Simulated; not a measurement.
**Calculated gradients around a point defect for MoS2 with Se replacing S**

Defect: Se replacing S, neutral cell, 54 atoms; a supercell of MoS2 (space group P6_3/mmc) built from a structure deposited in the COD, with all atoms left at the host's positions.

```cif
data_Mo18SeS35
_symmetry_space_group_name_H-M 'P3m1'
_symmetry_Int_Tables_number 156
_cell_length_a 9.5070
_cell_length_b 9.5070
_cell_length_c 12.3240
_cell_angle_alpha 90.000
_cell_angle_beta 90.000
_cell_angle_gamma 120.000
loop_
_atom_site_label
_atom_site_type_symbol
_atom_site_symmetry_multiplicity
_atom_site_Wyckoff_symbol
_atom_site_fract_x
_atom_site_fract_y
_atom_site_fract_z
Mo1 Mo 1 a 0.0000 0.0000 0.2500
Mo2 Mo 6 e 0.0000 0.3333 0.2500
Mo6 Mo 1 b 0.3333 0.6667 0.2500
Mo8 Mo 1 c 0.6667 0.3333 0.2500
Mo10 Mo 3 d 0.1111 0.8889 0.7500
Mo12 Mo 3 d 0.1111 0.5556 0.7500
Mo14 Mo 3 d 0.4444 0.2222 0.7500
Se Se 1 a 0.0000 0.0000 0.6230
S20 S 6 e 0.0000 0.3333 0.6230
S24 S 1 b 0.3333 0.6667 0.6230
S26 S 1 c 0.6667 0.3333 0.6230
S28 S 3 d 0.1111 0.8889 0.1230
S30 S 3 d 0.1111 0.5556 0.1230
S32 S 3 d 0.4444 0.2222 0.1230
S37 S 1 a 0.0000 0.0000 0.8770
S38 S 6 e 0.0000 0.3333 0.8770
S42 S 1 b 0.3333 0.6667 0.8770
S44 S 1 c 0.6667 0.3333 0.8770
S46 S 3 d 0.1111 0.8889 0.3770
S48 S 3 d 0.1111 0.5556 0.3770
S50 S 3 d 0.4444 0.2222 0.3770
```

One atom of each set is listed.

The numbers come from a DFT calculation (PBE, plane waves and PAW, scalar-relativistic, 420 eV cutoff, Γ-centred 3×3×2 k-points, Fermi–Dirac smearing 0.01 eV).

V_zz is the principal component of the electric field gradient with the largest magnitude, η = (V_xx − V_yy)/V_zz and C_Q = eQV_zz/h.

Moments used: Q(95Mo) = -22.00 mb; Q(33S) = -69.40 mb. A dash for C_Q marks nuclei without such a moment.

The last gradient column comes from a run on the pure host: its own cell of 6 atoms at the same lattice, PBE, 12×12×3 k-points, atoms as given. Small differences can come from the two k-meshes.

Question: What gradients do the nuclei at and around the defect feel?

Answer: The run is not spin-polarised.

| site | atoms alike | distance (Å) | to the next image (Å) | V_zz (10²¹ V/m²) | η | C_Q (MHz) | V_zz (η) in the pure host |
| --- | --- | --- | --- | --- | --- | --- | --- |
| Se | 1 | 0.00 | 9.51 | -13.11 | 0.00 | – | S -5.24 (0.00) |
| Mo10 | 3 | 2.41 | 8.13 | -8.01 | 0.03 | 4.26 | -7.53 (0.00) |
| S37 | 1 | 3.13 | 9.19 | -5.06 | 0.00 | 8.49 | -5.24 (0.00) |
| S20 | 6 | 3.17 | 6.34 | -5.33 | 0.06 | 8.94 | -5.24 (0.00) |
| S46 | 3 | 3.54 | 8.53 | -5.15 | 0.01 | 8.65 | -5.24 (0.00) |
| Mo14 | 3 | 3.98 | 6.78 | -7.47 | 0.01 | 3.98 | -7.53 (0.00) |
| Mo8 | 1 | 7.16 | 7.16 | -7.55 | 0.00 | 4.02 | -7.53 (0.00) |
| S30 | 3 | 7.84 | 7.84 | -5.25 | 0.00 | 8.81 | -5.24 (0.00) |

The nearest sites are listed, then the nearest (where missing) and the farthest of each element: 8 of 21 sites, with |V_zz| up to 7.55 on the others.

Against the pure host, among the host's own atoms, the gradient tensor moves most on Mo10 at 2.41 Å, by 1.62 along its most changed direction (V_zz from -7.53 to -8.01); on S30, the farthest listed (7.84 Å), it moves by 0.01.

The impurity has 3 Mo at 2.41 Å.

The defect repeats with the cell of 54 atoms, so it feels its images. Mo8 and S30 lie about as near to a second image as to the first, so V_zz and η there (zeros too) aren't those beside a lone defect. Without spin–orbit coupling (the program notes it for Mo) the gradients can shift by some per cent, and by up to a factor of two as the program warns. The neighbours have not yet relaxed around the defect (largest force 2.9 eV/Å), and relaxing can change the values around it severalfold.

Timing: of two timed runs behind this (inputs of 6 to 54 atoms), the shorter took 34 s of wall time and the longer 55 s, on 1 to 4 threads of AMD EPYC 9R45 (Zen 5) or Arm Neoverse N1. Launch command of the longer: `dft run input.yaml --threads 1 --pin off --max-ram 3072MiB --backend cpu --events-out ev --progress --plain --runs-dir out`. The machines were shared, so the times are rough. The program was a development build.
